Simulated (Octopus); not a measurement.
# CsAu (Pm-3m) in Octopus: equation of state

Aim: energy against volume of CsAu in PBEsol, for its equilibrium volume and stiffness.

Everything below comes from runs of Octopus 16.4. Logs are shortened: lines on timing, memory, paths and dates and some standing lists are left out, and cuts for length are marked.

**1. The structure**

It takes space group Pm-3m (No. 221, cubic). The conventional cell has a = 4.258 Å, b = 4.258 Å, c = 4.258 Å, α = 90.00°, β = 90.00°, γ = 90.00°. Around Au (site symmetry m-3m) lie 8 Cs at 3.69 Å. Around Cs (site symmetry m-3m) lie 8 Au at 3.69 Å.

**2. Equation of state, PBEsol, 38.60 Å³/atom**

Input file inp:

```
CalculationMode = gs
UnitsOutput = eV_Angstrom
PeriodicDimensions = 3
ExperimentalFeatures = yes
PseudopotentialSet = pseudodojo_pbesol
%LatticeParameters
 1*angstrom | 1*angstrom | 1*angstrom
%
%LatticeVectors
 4.258 | 0 | 0
 0 | 4.258 | 0
 0 | 0 | 4.258
%
%ReducedCoordinates
 "Au" | 0 | 0 | 0
 "Cs" | 0.5 | 0.5 | 0.5
%
%Spacing
 0.12165714*angstrom | 0.12165714*angstrom | 0.12165714*angstrom
%
DerivativesOrder = 8
%KPointsGrid
 6 | 6 | 6
%
KPointsUseSymmetries = yes
XCFunctional = gga_x_pbe_sol + gga_c_pbe_sol
SmearingFunction = fermi_dirac
Smearing = 0.05*eV
ExtraStates = 8
Eigensolver = chebyshev_filter
ConvRelDens = 3e-7
MaximumIter = 120
```

Potentials or basis: pseudodojo_pbesol (PseudoDojo 0.4, PBEsol).

Started as:

```
$ OMP_NUM_THREADS=1 octopus > out.log
```

out.log:

```text
Running octopus

[... 13 lines left out ...]

Input: [AllElectronType = no]
Input: [PseudopotentialSet = pseudodojo_pbesol]
Reading Coordinates from ReducedCoordinates block

****************************** Species *******************************
  Species 'Au'
    type             : pseudopotential
    file             : 'Au.upf'
    file format      : UPF2
    valence charge   : 19.0
    atomic number    :  79
    form on file     : kleinman-bylander
    lmax             : 3
    llocal           : -1
    projectors per l : 2
    total projectors : 8
    application form : kleinman-bylander
    orbitals         : 10
    bound orbitals   : 10

  Species 'Cs'
    type             : pseudopotential
    file             : 'Cs.upf'
    file format      : UPF2
    valence charge   : 9.0
    atomic number    :  55
    form on file     : kleinman-bylander
    lmax             : 3
    llocal           : -1
    projectors per l : 2
    total projectors : 8
    application form : kleinman-bylander
    orbitals         :  5
    bound orbitals   :  5

**********************************************************************

***************************** Symmetries *****************************
Space group No.  221
International: Pm-3m
Schoenflies: Oh^1
Info: The system has    48 symmorphic symmetries that can be used.
  Index                Rotation matrix                      Fractional translations
    1 :     1   0   0     0   1   0     0   0   1      0.000000    0.000000    0.000000
    2 :    -1   0   0     0  -1   0     0   0  -1      0.000000    0.000000    0.000000
    3 :     0   1   0    -1   0   0     0   0   1      0.000000    0.000000    0.000000
    4 :     0  -1   0     1   0   0     0   0  -1      0.000000    0.000000    0.000000
    5 :    -1   0   0     0  -1   0     0   0   1      0.000000    0.000000    0.000000
    6 :     1   0   0     0   1   0     0   0  -1      0.000000    0.000000    0.000000
[... 40 lines left out ...]
   47 :     1   0   0     0   0   1     0  -1   0      0.000000    0.000000    0.000000
   48 :    -1   0   0     0   0  -1     0   1   0      0.000000    0.000000    0.000000
Info: The system also has     0 nonsymmorphic symmetries (not used for electrons).
**********************************************************************

Input: [CurvMethod = curv_affine]
Input: [DerivativesStencil = stencil_star]

****************************** Lattice *******************************
  Lattice Vectors [A]
    4.258000    0.000000    0.000000
    0.000000    4.258000    0.000000
    0.000000    0.000000    4.258000
  Cell volume =            77.1999 [A^3]
  Reciprocal-Lattice Vectors [A^-1]
    1.475619    0.000000    0.000000
    0.000000    1.475619    0.000000
    0.000000    0.000000    1.475619
  Cell angles [degree]
    alpha =   90.000
    beta  =   90.000
    gamma =   90.000
**********************************************************************

Checking if the generated full k-point grid is symmetric

    20 k-points generated from parameters :
 ---------------------------------------------------
    n =    6    6    6

    s1  =  0.00  0.00  0.00

   index |      weight  |             coordinates              |
       1 |     0.004630 |    0.000000    0.000000    0.000000  |
       2 |     0.027778 |    0.166667    0.000000    0.000000  |
       3 |     0.055556 |    0.166667    0.166667    0.000000  |
       4 |     0.037037 |    0.166667    0.166667    0.166667  |
       5 |     0.027778 |    0.333333    0.000000    0.000000  |
       6 |     0.111111 |    0.333333    0.166667    0.000000  |
[... 12 lines left out ...]
      19 |     0.027778 |    0.500000    0.500000    0.333333  |
      20 |     0.004630 |    0.500000    0.500000    0.500000  |

Input: [SmearingFunction = fermi_dirac]
Input: [SymmetrizeDensity = yes]

[... 76 lines left out ...]
Info: Could not find 'restart/gs' directory for restart.
[... 18 lines left out ...]
** Warning:
**   Cannot do LCAO for all states because there are not enough atomic orbitals.
**   Required: 22. Available: 15. 7 orbitals will be randomized.

Info: Unnormalized total charge =     28.317453
Info: Renormalized total charge =     28.000000

** Warning:
**   Symmetrization discrepancy ratio (scalar) =  1.36971E-04

Info: Setting up Hamiltonian.
Info: Performing initial LCAO calculation with     15 orbitals.
Info: Getting Hamiltonian matrix elements.

Eigenvalues [eV]
 #st  Spin   Eigenvalue      Occupation
#k =       1, k = (  0.000000,  0.000000,  0.000000)
   1   --  -101.999916       2.000000
   2   --   -53.176931       2.000000
   3   --   -53.176931       2.000000
   4   --   -53.176931       2.000000
   5   --   -17.558976       2.000000
   6   --    -4.097767       2.000000
   7   --    -4.097767       2.000000
   8   --    -4.097767       2.000000
   9   --    -0.104785       2.000000
  10   --    -0.104785       2.000000
  11   --    -0.057469       2.000000
  12   --     0.225238       2.000000
  13   --     0.225238       2.000000
  14   --     0.225238       2.000000
  15   --    12.608545       1.947827
#k =       2, k = (  0.166667,  0.000000,  0.000000)
   1   --  -101.975001       2.000000
   2   --   -53.151012       2.000000
   3   --   -53.151012       2.000000
   4   --   -53.047028       2.000000
   5   --   -17.531454       2.000000
   6   --    -3.840069       2.000000
   7   --    -3.835044       2.000000
   8   --    -3.835044       2.000000
   9   --     0.131391       2.000000
  10   --     0.353344       2.000000
  11   --     0.461726       2.000000
  12   --     0.469358       2.000000
  13   --     0.689102       2.000000
  14   --     0.689102       2.000000
  15   --    12.947919       0.080808
[... 18 further k-points ...]
Fermi energy =    12.789540 eV
Generating random wavefunctions for states       16 and above
Orthogonalizing wavefunctions.
Info: Ground-state restart information will be written to 'restart/gs'.
Info: SCF using complex wavefunctions.
Info: Starting SCF iteration.

** Warning:
**   Symmetrization discrepancy ratio (scalar) =  5.44809E-03

*********************** SCF CYCLE ITER #    1 ************************
 etot  = -4.71747797E+03 abs_ev   =  6.14E+01 rel_ev   =  1.06E-01
 ediff =        1.73E+02 abs_dens =  2.19E+00 rel_dens =  7.82E-02
Matrix vector products: 500
Converged eigenvectors: 0

#  State  KPoint  Eigenvalue [eV]  Occupation    Error
      1       1     -102.001809    2.000000   ( 1.5E-06)
      1       2     -102.001808    2.000000   ( 4.1E-06)
      1       3     -102.001808    2.000000   ( 4.5E-06)
      1       4     -102.001807    2.000000   ( 4.8E-06)
      1       5     -102.001807    2.000000   ( 1.1E-05)
      1       6     -102.001807    2.000000   ( 1.2E-05)
      1       9     -102.001806    2.000000   ( 2.5E-05)
      1       7     -102.001806    2.000000   ( 1.6E-05)
[... 23 lines left out ...]
     22       7       17.542143    0.000000   ( 2.4E-01)
     22      18       17.660224    0.000000   ( 2.7E-01)
     22       8       17.664655    0.000000   ( 2.0E-01)
     22      12       17.756392    0.000000   ( 2.3E-01)
     22      19       17.797811    0.000000   ( 2.4E-01)
     22      11       17.801191    0.000000   ( 2.5E-01)
     22       5       17.947274    0.000000   ( 2.5E-01)
     22      20       18.181132    0.000000   ( 1.9E-01)

Density of states:

-----------------------------------------------------------%----------
-----------------------------------------------------------%----------
-----------------------------------------------------------%----------
-----------------------------------------------------------%----------
----------------------------%---------------------------%--%----------
----------------------------%---------------------------%--%----------
----------------------------%---------------------------%--%----------
----------------------------%---------------------------%--%-------%--
%---------------------------%--------------------%------%--%--%-%%%%%-
%---------------------------%--------------------%------%--%%-%%%%%%%%
                                                             ^

Fermi energy =     3.940637 eV

**********************************************************************

*********************** SCF CYCLE ITER #    2 ************************
 etot  = -4.65521208E+03 abs_ev   =  2.04E+01 rel_ev   =  3.65E-02
 ediff =        2.29E+00 abs_dens =  4.48E-01 rel_dens =  1.60E-02
Matrix vector products: 500
Converged eigenvectors: 0
[... 187 lines left out ...]
*********************** SCF CYCLE ITER #   18 ************************
 etot  = -4.64784521E+03 abs_ev   =  8.90E-05 rel_ev   =  1.59E-07
 ediff =        4.16E-06 abs_dens =  4.81E-06 rel_dens =  1.72E-07
Matrix vector products: 500
Converged eigenvectors: 56

#  State  KPoint  Eigenvalue [eV]  Occupation    Error
      1       1     -100.346410    2.000000   ( 2.1E-08)
      1       2     -100.346409    2.000000   ( 2.2E-08)
      1       3     -100.346409    2.000000   ( 4.0E-09)
      1       4     -100.346408    2.000000   ( 1.6E-08)
      1       5     -100.346408    2.000000   ( 4.1E-09)
      1       6     -100.346407    2.000000   ( 1.6E-08)
      1       9     -100.346407    2.000000   ( 1.6E-08)
      1       7     -100.346407    2.000000   ( 4.0E-09)
[... 23 lines left out ...]
     22      15       13.887081    0.000000   ( 2.4E-02)
     22       7       13.960732    0.000000   ( 2.7E-02)
     22       5       14.080683    0.000000   ( 2.4E-02)
     21      13       14.135754    0.000000   ( 6.7E-03)
     22       3       14.573411    0.000000   ( 3.2E-02)
     22      19       14.623414    0.000000   ( 2.3E-02)
     22      16       14.659574    0.000000   ( 2.4E-02)
     22      13       14.731966    0.000000   ( 3.4E-02)

Density of states:

-------------------------------------------------------------%--------
-------------------------------------------------------------%--------
-------------------------------------------------------------%--------
-------------------------------------------------------------%--------
-------------------------------------------------------------%--------
-----------------------------%---------------------------%---%--------
-----------------------------%---------------------------%---%--------
-----------------------------%---------------------------%---%---%-%%-
%----------------------------%-------------------%-------%---%--%%%%%-
%----------------------------%-------------------%-------%---%%%%%%%%%
                                                              ^

Fermi energy =     3.815660 eV

**********************************************************************

Info: SCF converged in   18 iterations

** Warning:
**   Some of the states are not fully converged!

Info: Number of matrix-vector products:       9000
Info: Finished writing information to 'restart/gs'.

Octopus emitted 22 warnings.
```

It took 5.7 min on 1 thread of Arm Neoverse V1, shared host; peak memory 0.92 GiB.

What came out:

- Free energy: -4647.8457 eV
- Band gap on the k mesh: 0.90 eV, indirect (least direct gap 1.54 eV)

Caveat: spin-orbit coupling is left out, which moves the levels of the heavy elements.

**3. Equation of state, PBEsol, 37.83 Å³/atom (volume scaled by 0.98)**

Changes to inp since step 2:

```diff
@@ -9,5 +9,5 @@
 %LatticeVectors
- 4.258 | 0 | 0
- 0 | 4.258 | 0
- 0 | 0 | 4.258
+ 4.2294219577 | 0 | 0
+ 0 | 4.2294219577 | 0
+ 0 | 0 | 4.2294219577
 %
@@ -18,3 +18,3 @@
 %Spacing
- 0.12165714*angstrom | 0.12165714*angstrom | 0.12165714*angstrom
+ 0.12084063*angstrom | 0.12084063*angstrom | 0.12084063*angstrom
 %
```

Potentials or basis: pseudodojo_pbesol (PseudoDojo 0.4, PBEsol).

Started as:

```
$ OMP_NUM_THREADS=1 octopus > out.log
```

It took 6.3 min on 1 thread of Arm Neoverse V1, shared host; peak memory 0.92 GiB.

It converged, with:

```yaml
Free_energy: -4647.8548 eV
Band_gap_on_the_k_mesh: 0.87 eV, indirect (least direct gap 1.48 eV)
```

Caveat: spin-orbit coupling is left out, which moves the levels of the heavy elements.

**4. Equation of state, PBEsol, 39.37 Å³/atom (volume scaled by 1.02)**

Changes to inp since step 3:

```diff
@@ -9,5 +9,5 @@
 %LatticeVectors
- 4.2294219577 | 0 | 0
- 0 | 4.2294219577 | 0
- 0 | 0 | 4.2294219577
+ 4.2861994973 | 0 | 0
+ 0 | 4.2861994973 | 0
+ 0 | 0 | 4.2861994973
 %
@@ -18,3 +18,3 @@
 %Spacing
- 0.12084063*angstrom | 0.12084063*angstrom | 0.12084063*angstrom
+ 0.12246284*angstrom | 0.12246284*angstrom | 0.12246284*angstrom
 %
```

Started as:

```
$ OMP_NUM_THREADS=1 octopus > out.log
```

It took 6 min on 1 thread of Arm Neoverse V1, shared host; peak memory 0.92 GiB.

It converged, with:

```yaml
Free_energy: -4647.8362 eV
Band_gap_on_the_k_mesh: 0.93 eV, indirect (least direct gap 1.59 eV)
```

Caveat: spin-orbit coupling is left out, which moves the levels of the heavy elements.

**5. Equation of state, PBEsol, 37.06 Å³/atom (volume scaled by 0.96)**

Changes to inp since step 4:

```diff
@@ -9,5 +9,5 @@
 %LatticeVectors
- 4.2861994973 | 0 | 0
- 0 | 4.2861994973 | 0
- 0 | 0 | 4.2861994973
+ 4.200452405 | 0 | 0
+ 0 | 4.200452405 | 0
+ 0 | 0 | 4.200452405
 %
@@ -18,3 +18,3 @@
 %Spacing
- 0.12246284*angstrom | 0.12246284*angstrom | 0.12246284*angstrom
+ 0.12001293*angstrom | 0.12001293*angstrom | 0.12001293*angstrom
 %
@@ -32 +32,6 @@
 MaximumIter = 120
+%Output
+ density | cube
+ elf | cube
+ potential | cube
+%
```

Started as:

```
$ OMP_NUM_THREADS=1 octopus > out.log
```

Wall time 6 min (1 thread of Arm Neoverse V1, shared host); peak memory 0.93 GiB.

Results (log left out):

| Item | Value |
| --- | --- |
| Free energy | -4647.8611 eV |
| Band gap on the k mesh | 0.84 eV, indirect (least direct gap 1.42 eV) |

Caveat: spin-orbit coupling is left out, which moves the levels of the heavy elements.

**6. Equation of state, PBEsol, 40.14 Å³/atom (volume scaled by 1.04)**

Changes to inp since step 5:

```diff
@@ -9,5 +9,5 @@
 %LatticeVectors
- 4.200452405 | 0 | 0
- 0 | 4.200452405 | 0
- 0 | 0 | 4.200452405
+ 4.3140327415 | 0 | 0
+ 0 | 4.3140327415 | 0
+ 0 | 0 | 4.3140327415
 %
@@ -18,3 +18,3 @@
 %Spacing
- 0.12001293*angstrom | 0.12001293*angstrom | 0.12001293*angstrom
+ 0.12325808*angstrom | 0.12325808*angstrom | 0.12325808*angstrom
 %
```

Potentials or basis: pseudodojo_pbesol (PseudoDojo 0.4, PBEsol).

Started as:

```
$ OMP_NUM_THREADS=1 octopus > out.log
```

Wall time 6 min (1 thread of Arm Neoverse V1, shared host); peak memory 0.92 GiB.

Results (log left out):

* Free energy: -4647.8232 eV
* Band gap on the k mesh: 0.96 eV, indirect (least direct gap 1.64 eV)

Caveat: spin-orbit coupling is left out, which moves the levels of the heavy elements.

**7. Equation of state, PBEsol, 36.28 Å³/atom (volume scaled by 0.94)**

Changes to inp since step 6:

```diff
@@ -9,5 +9,5 @@
 %LatticeVectors
- 4.3140327415 | 0 | 0
- 0 | 4.3140327415 | 0
- 0 | 0 | 4.3140327415
+ 4.1710776509 | 0 | 0
+ 0 | 4.1710776509 | 0
+ 0 | 0 | 4.1710776509
 %
@@ -18,3 +18,3 @@
 %Spacing
- 0.12325808*angstrom | 0.12325808*angstrom | 0.12325808*angstrom
+ 0.11917365*angstrom | 0.11917365*angstrom | 0.11917365*angstrom
 %
@@ -32,6 +32 @@
 MaximumIter = 120
-%Output
- density | cube
- elf | cube
- potential | cube
-%
```

Started as:

```
$ OMP_NUM_THREADS=1 octopus > out.log
```

It took 6.4 min on 1 thread of Arm Neoverse V1, shared host; peak memory 0.93 GiB.

The run converged. Its results:

| Property | Result |
| --- | --- |
| Free energy | -4647.8649 eV |
| Band gap on the k mesh | 0.81 eV, indirect (least direct gap 1.36 eV) |

Caveat: spin-orbit coupling is left out, which moves the levels of the heavy elements.

**8. Equation of state, PBEsol, 40.92 Å³/atom (volume scaled by 1.06)**

Changes to inp since step 7:

```diff
@@ -9,5 +9,5 @@
 %LatticeVectors
- 4.1710776509 | 0 | 0
- 0 | 4.1710776509 | 0
- 0 | 0 | 4.1710776509
+ 4.3415113979 | 0 | 0
+ 0 | 4.3415113979 | 0
+ 0 | 0 | 4.3415113979
 %
@@ -18,3 +18,3 @@
 %Spacing
- 0.11917365*angstrom | 0.11917365*angstrom | 0.11917365*angstrom
+ 0.12404318*angstrom | 0.12404318*angstrom | 0.12404318*angstrom
 %
```

Started as:

```
$ OMP_NUM_THREADS=1 octopus > out.log
```

Wall time 5.7 min (1 thread of Arm Neoverse V1, shared host); peak memory 0.91 GiB.

It converged, with:

```
Free energy            : -4647.8105 eV
Band gap on the k mesh : 0.98 eV, indirect (least direct gap 1.69 eV)
```

Caveat: spin-orbit coupling is left out, which moves the levels of the heavy elements.

**9. Equation of state, PBEsol**

Potentials or basis: pseudodojo_pbesol (PseudoDojo 0.4, PBEsol).

This step only gathers the single runs of the series.

Results:

```yaml
Equilibrium_volume: "35.73 Å³/atom (rough: see the caveat)"
Bulk_modulus: 16.7 GPa (rough)
```

Energy against volume, from the lowest point:
| volume (Å³/atom) | energy (meV/atom) |
| --- | --- |
| 36.284 | 0.00 |
| 37.056 | 1.94 |
| 37.828 | 5.05 |
| 38.600 | 9.61 |
| 39.372 | 14.40 |
| 40.144 | 20.86 |
| 40.916 | 27.24 |

Caveat: the minimum lies near or beyond the end of the volumes run; the number of grid points is fixed, so the spacing changes with the cell, which shifts volumes and moduli. Spin-orbit coupling is left out, which matters for the levels of Au, Cs.
